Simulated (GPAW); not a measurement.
# Ge2Mo (P1) in GPAW: single point with PBEsol

Aim: the single point of Ge2Mo with PBEsol.

Program: GPAW 26.7.0. These are calculated values, not measurements. Logs are shortened: lines on timing, memory, paths and dates and some standing lists are left out, and cuts for length are marked. The log counts tension as positive stress, the text compression.

### Step 1. The cell of the first run

The typed cell holds 3 atoms: a = 4.719 Å, b = 4.719 Å, c = 4.719 Å, α = 138.80°, β = 138.80°, γ = 59.67°.

The cell comes from a database or a generator and needn't be the stable form of this composition.

### Step 2. Single point, PBEsol (atoms moved at random, drawn with an rms of 0.05 Å)

run.py

```python
from ase import Atoms
from ase.dft.bandgap import bandgap
from ase.io import write
from ase.units import GPa
from ase.parallel import parprint
from gpaw import GPAW, PW, setup_paths

setup_paths.insert(0, '.')

atoms = Atoms(['Mo', 'Ge', 'Ge'],
              cell=[[-1.6600964644, 1.6600964644, 4.0931896642],
                    [1.6600964644, -1.6600964644, 4.0931896642],
                    [1.6600964644, 1.6600964644, -4.0931896642]],
              scaled_positions=[[0.016343, -0.00538, 0.007671],
                                [0.331691, 0.326002, -0.017636],
                                [0.663636, 0.665488, 0.009985]],
              pbc=True)

calc = GPAW(mode=PW(600),
            xc='PBEsol',
            kpts={'size': (11, 11, 11), 'gamma': True},
            occupations={'name': 'fermi-dirac', 'width': 0.05},
            nbands=23,
            convergence={'density': 1e-05, 'energy': 1e-05},
            maxiter=150,
            txt='gpaw.txt')
atoms.calc = calc
energy = atoms.get_potential_energy()
forces = atoms.get_forces()
stress = atoms.get_stress()
calc.write('gs.gpw')
write('result.traj', atoms)
parprint(f'Energy: {energy:.6f} eV')
parprint('Forces (eV/A):')
parprint(forces.round(4))
parprint('Stress (GPa):', (stress / GPa).round(3))
parprint('Fermi level:', round(calc.get_fermi_level(), 4), 'eV')
parprint(f'Gap: {bandgap(calc)[0]:.4f} eV, direct: {bandgap(calc, direct=True)[0]:.4f} eV')
```

Potentials or basis: PAW data sets generated in the run's folder for this functional, pw.

Run with:

```bash
> gpaw-setup -f PBEsol Ge Mo
> OMP_NUM_THREADS=1 mpirun -n 4 gpaw python run.py
```

gpaw.txt:

```text
__  _  _
 | _ |_)|_||  |
 |__||  | ||/\| - 26.7.0

Input parameters:
  mode=PW(ecut=600.0),
  convergence={'density': 1e-05, 'energy': 1e-05},
  kpts=MonkhorstPack(size=(11, 11, 11), gamma=True),
  maxiter=150,
  nbands=23,
  occupations=Occupations(name='fermi-dirac', width=0.05),
  xc=XC(name='PBEsol')

Diagonalizing LCAO Hamiltonian
Converting LCAO to pw mode

       Ge

       Ge

       Mo

Atoms  # Å, Bohr magnetons
|   | symbol |         x |         y |        z |    initial magnetic moments |
|---|--------|-----------|-----------|----------|-----------------------------|
| 0 |     Mo | -0.023328 |  0.048797 | 0.013475 | ( 0.0000,  0.0000,  0.0000) |
| 1 |     Ge | -0.038722 | -0.019833 | 2.764250 | ( 0.0000,  0.0000,  0.0000) |
| 2 |     Ge |  0.019651 |  0.013502 | 5.399486 | ( 0.0000,  0.0000,  0.0000) |

Unit cell  # Å
| periodic |         x |         y |         z |  lengths |     angles |
|----------|-----------|-----------|-----------|----------|------------|
|      yes | -1.660096 |  1.660096 |  4.093190 | 4.718691 | 138.803514 |
|      yes |  1.660096 | -1.660096 |  4.093190 | 4.718691 | 138.803514 |
|      yes |  1.660096 |  1.660096 | -4.093190 | 4.718691 |  59.674581 |

Number of symmetries: 1
Symmetry operations  # r_c * U_cc + t_c -> r_c
|   | kind |            matrix            |
|---|------|------------------------------|
| 0 |  E   |  1, 0, 0,  0, 1, 0,  0, 0, 1 |

BZ-sampling:
  Number of BZ points: 1331
  Number of IBZ points: 666

  Monkhorst-Pack size: [11, 11, 11]
  Monkhorst-Pack shift: [0, 0, 0]

K-points  # in reciprocal-cell coordinates
|     |                                coordinates |     weight |
|-----|--------------------------------------------|------------|
|   0 | (  0.00000000,   0.00000000,   0.00000000) | 0.00075131 |
|   1 | (  0.00000000,   0.00000000,   0.09090909) | 0.00150263 |
|   2 | (  0.00000000,   0.00000000,   0.18181818) | 0.00150263 |
|   3 | (  0.00000000,   0.00000000,   0.27272727) | 0.00150263 |
|   4 | (  0.00000000,   0.00000000,   0.36363636) | 0.00150263 |
|   5 | (  0.00000000,   0.00000000,   0.45454545) | 0.00150263 |
|   6 | (  0.00000000,   0.09090909,  -0.45454545) | 0.00150263 |
|   7 | (  0.00000000,   0.09090909,  -0.36363636) | 0.00150263 |
|   8 | (  0.00000000,   0.09090909,  -0.27272727) | 0.00150263 |
|   9 | (  0.00000000,   0.09090909,  -0.18181818) | 0.00150263 |
| ... |                                            |            |
| 665 | (  0.45454545,   0.45454545,   0.45454545) | 0.00150263 |

Plane wave coefficients: 1532
Cutoff: 600.0 eV

Spin-components: 1 (collinear spins)
Bands:           23
Projectors:      16
Spin-degeneracy: 2
Datatype:        complex128

Parallelization:
  kpt:    4
  domain: 1
  band:   1

Density:
  Valence electrons: 22.0
  Components: 1
  Grid points: [27 27 27]
  Charge: 0.0  # |e|

Potential:
  Grid points: [27 27 27]

species:
  Mo:
    name:    Molybdenum
    Z:       42.0
    valence: 14
    core:    28
    charge:  0.0  # [|e|]
    compensation charges:
      type: gauss
      rc: 0.38  # [Å]
      lmax: 2
    cutoffs:
      filter: 2.16  # [Å]
      core: 1.42  # [Å]
    projectors
    | kind |    occ | energy [eV] | rcut [Å] |
    |------|--------|-------------|----------|
    |   4s |  2.000 |     -64.262 |    1.238 |
    |   5s |  1.000 |      -4.116 |    1.238 |
    |   4p |  6.000 |     -38.461 |    1.296 |
    |   5p |  0.000 |      -1.012 |    1.296 |
    |   4d |  5.000 |      -3.770 |    1.296 |
    |    d |        |      23.442 |    1.296 |

    Using partial waves for Mo as LCAO basis

  Ge:
    name:    Germanium
    Z:       32.0
    valence: 4
    core:    28
    charge:  0.0  # [|e|]
    compensation charges:
      type: gauss
      rc: 0.32  # [Å]
      lmax: 2
    cutoffs:
      filter: 1.77  # [Å]
      core: 3.42  # [Å]
    projectors
    | kind |    occ | energy [eV] | rcut [Å] |
    |------|--------|-------------|----------|
    |   4s |  2.000 |     -11.738 |    1.005 |
    |   4p |  2.000 |      -3.898 |    1.005 |
    |    s |        |      15.473 |    1.005 |
    |    p |        |      23.314 |    1.005 |
    |    d |        |       0.000 |    1.005 |

    Using partial waves for Ge as LCAO basis

Reference energy: -224186.231110  # eV

eigensolver:
  PPCG
  Converge bands: occupied
  niter=2

density mixing:
  MSR1-Mixer
  Pratt-step length: 0.05
  Maximum mixing coefficient: 0.75
  Old densities: 10
  SVD Regularization: 0.005
  Good broyden scale: 1.0
  Trust region scale: 1.0
  Backstep threshold: 4.0
  History deletion threshold: 6.0
  Fourier metric: weight=20.0, sigma=0.015

occupation numbers:
  Fermi-Dirac:
    width: 0.0500  # eV

poisson solver:
  ecut: 4800.0  # eV

xc functional:
  name: PBEsol with 2 nearest neighbor stencil

convergence criteria:
- Maximum integral of absolute [dens]ity change: 1e-05 electrons / valence electron
- Maximum [total energy] change in last 3 cyles: 1e-05 eV / valence electron
- Maximum integral of absolute [eigenst]ate change: 4e-08 eV^2 / valence electron
maximum number of iterations: 150

SCF iterations
|iter     | |      energy | eigst |  dens |
|---------|-|-------------|-------|-------|
|iter:   1| |  -23.649086 | +0.28 |       |
|iter:   2| |  -23.343809 | -1.93 | -1.00 |
|iter:   3| |  -22.737014 | -1.53 | -1.06 |
|iter:   4| |  -22.699525 | -2.82 | -1.46 |
|iter:   5| |  -22.689194 | -2.99 | -1.76 |
|iter:   6| |  -22.688733 | -4.43 | -2.35 |
|iter:   7| |  -22.688755 | -5.60 | -3.02 |
|iter:   8| |  -22.688754c| -6.96 | -3.87 |
|iter:   9| |  -22.688753c| -7.97c| -4.33 |
|iter:  10| |  -22.688753c| -7.75c| -4.87 |
|iter:  11| |  -22.688753c| -9.25c| -5.75c|

Converged in 11 steps
Energy contributions relative to reference atoms: (reference = -224186.231110)

Energy contributions:
  Kinetic:          13.169134
  Coulomb:         -13.001083
  Zero:             -0.289496
  External:          0.000000
  Xc:              -22.564285
  Entropy:          -0.006045
  Spinorbit:         0.000000
  ----------------------------
  Free energy:     -22.691776
  Extrapolated:    -22.688753

dipole moment: (5.684261, -18.071309, 15.699728)  # |e|*Ang

Fermi level: 11.647
Eigenvalues  # (at kpt = [0.000, 0.000, 0.000])
| band index |      eig [eV] | occ [0-2] |
|------------|---------------|-----------|
|          0 |       -49.126 |     2.000 |
|        ... |               |           |
|          2 |       -23.267 |     2.000 |
|          3 |       -23.259 |     2.000 |
|          4 |        -1.857 |     2.000 |
|          5 |         5.721 |     2.000 |
|          6 |         7.013 |     2.000 |
|          7 |         9.011 |     2.000 |
|          8 |         9.372 |     2.000 |
|          9 |         9.381 |     2.000 |
|         10 |        12.036 |     0.001 |
|         11 |        14.460 |     0.000 |
|         12 |        15.165 |     0.000 |
|         13 |        15.267 |     0.000 |
|         14 |        15.312 |     0.000 |
|         15 |        16.411 |     0.000 |
|         16 |        16.584 |     0.000 |
|         17 |        16.960 |     0.000 |
|        ... |               |           |
|         22 |        27.981 |     0.000 |

No gap
No difference between direct/indirect transitions

Forces  # eV/Ang
|        x |        y |        z |
|----------|----------|----------|
|  0.12310 | -0.37050 | -0.19763 |  # Mo   0
|  0.21650 |  0.32147 | -0.08816 |  # Ge   1
| -0.33960 |  0.04902 |  0.28580 |  # Ge   2

Stress tensor  # eV/Ang^3
|         x |         y |         z |
|-----------|-----------|-----------|
|  0.017299 | -0.000109 |  0.000780 |
| -0.000109 |  0.017565 | -0.000666 |
|  0.000780 | -0.000666 |  0.003102 |

# Writing to gs.gpw (mode='')
```

It took 97 s on 4 MPI ranks of Intel Xeon 6975P-C (Granite Rapids), shared host; peak memory 0.33 GiB.

Results:

```yaml
Free_energy: -22.6918 eV
Pressure: -2.0 GPa
Largest_force: 0.447 eV/Å
Band_gap_on_the_k_mesh: none (metal or under the smearing width)
```

Forces on the atoms (eV/Å):
```
Mo   0.123 -0.371 -0.198
Ge   0.217  0.321 -0.088
Ge  -0.340  0.049  0.286
```

Stress tensor (GPa, compression positive):
```
-2.77  0.02 -0.12
 0.02 -2.81  0.11
-0.12  0.11 -0.50
```

Levels at points of the mesh, in eV from the Fermi level:
```tsv
k point	band 7	band 8	band 9	band 10	band 11	band 12	band 13	band 14	band 15	band 16
(0.00, 0.00, 0.00)	-4.63	-2.64	-2.27	-2.27	0.39	2.81	3.52	3.62	3.67	4.76
```
